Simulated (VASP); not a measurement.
The system is HgS.

```
Hg S
1.0
     0.00000    2.92585    2.92585
     2.92585    0.00000    2.92585
     2.92585    2.92585    0.00000
Hg S
1 1
Cartesian
  0.0000 0.0000 0.0000
  4.3888 4.3888 4.3888
```

Measurements of this composition are mostly on another form, of space group No. 152.

| Item | Value |
| --- | --- |
| Program | VASP 6.6.1 |
| Task | relaxation of cell and atoms |
| Functional | PBE |
| Dispersion | D4 |
| Potentials or basis | VASP PAW PBE potentials, release 64 (Hg, S) |
| Cutoff | 600 eV |
| k mesh | 8 × 8 × 8 |
| Occupations | fermi-dirac, width 0.05 eV |
| Spin | no spin polarisation |

At the start: pressure 2.4 GPa; volume 25.05 Å³/atom.

**Question.** Where does the relaxation end?

**Answer.** Over 3 steps the energy falls by 6.8 meV/atom and the volume is 26.01 Å³/atom (+3.8 %); space group F-43m (No. 216, to 0.05 Å).

The path:
| step | energy change (eV) | largest force (eV/Å) | pressure (GPa) | volume (Å³) |
| --- | --- | --- | --- | --- |
| 1 | 0.0000 | 0.0000 | 2.36 | 50.09 |
| 2 | -0.0114 | 0.0000 | -0.82 | 52.82 |
| 3 | -0.0136 | 0.0000 | -0.02 | 52.01 |

Final structure:
```
Hg S
1.0
     0.00000    2.96271    2.96271
     2.96271    0.00000    2.96271
     2.96271    2.96271    0.00000
Hg S
1 1
Direct
  0.00000 0.00000 0.00000
  0.75000 0.75000 0.75000
```

Caveat: pairwise dispersion overbinds metals, which lowers pressure and volume.

The PBE+D4 cell relaxation behind this (2 atoms in its input) took 33 s of wall time on one MPI rank of Intel Xeon Platinum 8488C (Sapphire Rapids). Launch command: `mpirun -np 1 vasp_std > vasp.out`. The host was shared with other jobs.
